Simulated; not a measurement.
Crystal: CuF2.

```
CELL_PARAMETERS angstrom
-1.86640 1.86640 5.96693
1.86640 -1.86640 5.96693
1.86640 1.86640 -5.96693
ATOMIC_POSITIONS crystal
Cu 0.00000 0.00000 0.00000
F 0.00000 0.50000 0.50000
F 0.50000 0.00000 0.50000
```

The cell comes from a database or a generator and needn't be the stable form of this composition.

Base run:

- Program: an electronic-structure code
- Functional: PBEsol
- Potentials or basis: all-electron LAPW, scalar-relativistic
- Cutoff: 459 eV (chosen from the basis error)
- Basis error allowed: 0.002 eV/atom
- k mesh: 10 × 10 × 10
- Occupations: fermi-dirac, width 0.05 eV
- Spin: no spin polarisation
- Hubbard terms: Cu d U = 2 eV

Its results: band gap on the k mesh none (metal or under the smearing width); pressure -1.0 GPa.

Problem. After a change of settings the same cell gave: band gap on the k mesh none (metal or under the smearing width); pressure -0.3 GPa. Which change was it?
A. hubbard terms from Cu d U = 2 eV to none
B. potentials or basis from all-electron LAPW, scalar-relativistic to all-electron PAW datasets made for the crystal; hubbard terms from Cu d U = 2 eV to none
C. hubbard terms from Cu d U = 2 eV to Cu d U = 8 eV

Solution. C.

Caveats: U is the effective U less J, on atomic orbitals that reach past the spheres; an odd number of electrons without spin polarisation forces a metal; a magnetic or distorted state may lie lower; the run has no spin polarisation; U without spin polarisation on a metal has little footing; the density of states is complete only up to the lowest level of the last band computed.

The runs don't all hold the same shells in valence.

Cost: 6 timed runs behind this (inputs of 3 atoms) took 21 to 53 s of wall time each (median 52 s), on 2 threads of Arm Neoverse V1 or Arm Neoverse V2. Launch command: `dft run input.yaml --threads 2 --pin off --max-ram 8192MiB --backend cpu --events-out ev --progress --plain --runs-dir out`. The hosts were shared, so the times are rough. The program was a development build.
